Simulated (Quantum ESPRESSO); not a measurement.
Runs of Quantum ESPRESSO 7.5 on LaSb. It takes space group Fm-3m (No. 225, cubic). Conventional cell: a = 6.490 Å, b = 6.490 Å, c = 6.490 Å, α = 90.00°, β = 90.00°, γ = 90.00°. La (site symmetry m-3m) is surrounded by 6 Sb at 3.25 Å. Sb (site symmetry m-3m) has 6 La at 3.25 Å as nearest neighbours. 

```csv
task,level,potentials or basis,k mesh,cutoff (eV),symmetry,SCF threshold,form of the LDA correlation,gap on the mesh (eV),pressure (GPa)
band structure,r2SCAN,SG15 PBE 1.2,5 × 5 × 5,952,off,1e-08 Ry,-,none,0.9
single point,PBEsol,GBRV 1.5 PBEsol,7 × 7 × 7,612,-,4e-10 Ry,-,none,-1.0
band structure,PBEsol,GBRV 1.5 PBEsol,7 × 7 × 7,612,-,4e-10 Ry,-,none,-1.0
band structure,LDA,GBRV 1.5 LDA,7 × 7 × 7,612,-,4e-10 Ry,PZ81,none,(a)
```

Alike in all rows: no spin polarisation; cell as given; smearing fermi-dirac 0.05 eV.

Estimate the missing entries.

(a) -2.4.

Caveats: some levels on the path didn't converge (some runs); spin-orbit coupling is left out, which moves the levels of the heavy elements (some runs); the potentials were made for another functional, which shifts forces and pressure (some runs).

A k mesh can miss the band edges, and the runs leave out spin-orbit coupling on La, Sb.

A gap of «none» marks a metal or a gap under the smearing width.

Wall-clock times with 2 atoms in the input: PBEsol single point, 21 s on 2 MPI ranks; LDA band structure, 38 s on 2 MPI ranks; PBEsol band structure, 40 s on 2 MPI ranks; r2SCAN band structure, 4.9 min on 4 MPI ranks. They ran on Intel Xeon 6975P-C (Granite Rapids) or Intel Xeon Platinum 8375C (Ice Lake). Each time covers all that its run computed. The hosts were shared with other jobs, which can slow a run.
